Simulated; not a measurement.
# Yb on a Zr site in ZrO2: two starts of the same cell (charge -2)

Level of theory: PBE+U (Yb 6 eV), one run with spin polarisation and one without, scalar-relativistic; plane waves to 420 eV (PAW set soft_2), k-mesh 2×2×2 shifted by half a step.

The host crystal:

```
Zr O
1.0
     5.18957    0.00000   -0.01199
     0.00000    5.24208    0.00000
    -0.89213    0.00000    5.30374
Zr O
4 8
Cartesian
  3.0537 5.0125 4.1811
  3.4998 2.8506 1.5292
  0.7977 2.3915 3.7625
  1.2437 0.2296 1.1107
  -0.4211 0.9103 4.5074
  0.0250 1.7108 1.8555
  2.8273 1.3459 0.1232
  1.9162 3.9670 2.5167
  2.3813 1.2751 2.7751
  1.4701 3.8962 5.1686
  4.2724 3.5313 3.4362
  4.7185 4.3318 0.7843
```

The dopant sits at (0.724, 0.956, 0.790) in fractions of that cell, in a supercell of 24 atoms (matrix rows [[-1,0,-1],[1,1,0],[1,-1,0]]). It takes 1 of 8 such atoms, so the crystal is heavily doped. The two runs start Yb with different moments and its neighbours at different distances; then the atoms relax.

```csv
start,starting moment on Yb (μB),final moment along the start's (μB),moment of the cell (μB),"4f electrons (Löwdin, with covalent weight)",nearest neighbours (Å),gap on the mesh (eV),carrier in a band of the host
first (2.17 to 2.34 Å to the neighbours),0,0.00,0.00,–,7 O at 2.25 to 2.40,1.49,no
second (2.15 to 2.30 Å to the neighbours),1,0.00,0.00,13.9,7 O at 2.25 to 2.40,1.49,no
```

**Question.** Which start ends lower?

**Answer.** Neither: both end within 0.01 eV, with a moment that matches Yb2+ (4f14).

Caveats: a moment set at the start was lost; open f or d shells may hold a state above the lowest; the supercell is small; a third start could end elsewhere.

Timing: 8 of the runs behind this took 3.3 s to 2.6 min of wall time each (median 57 s), on 8 threads of Arm Neoverse V1. For example: PBE single point (24 atoms), 3.3 s; PBE cell relaxation (12 atoms), 39 s; PBE+U relaxation (4 runs, 24 atoms), 50 s to 1.9 min each; PBE phonon run, 2.6 min. Launch command: `dft run input.yaml --threads 8 --pin off --max-ram 16384MiB --backend cpu --events-out ev --progress --plain --runs-dir out`. This isn't a like-for-like benchmark. The machines were shared, and the program was a development build.
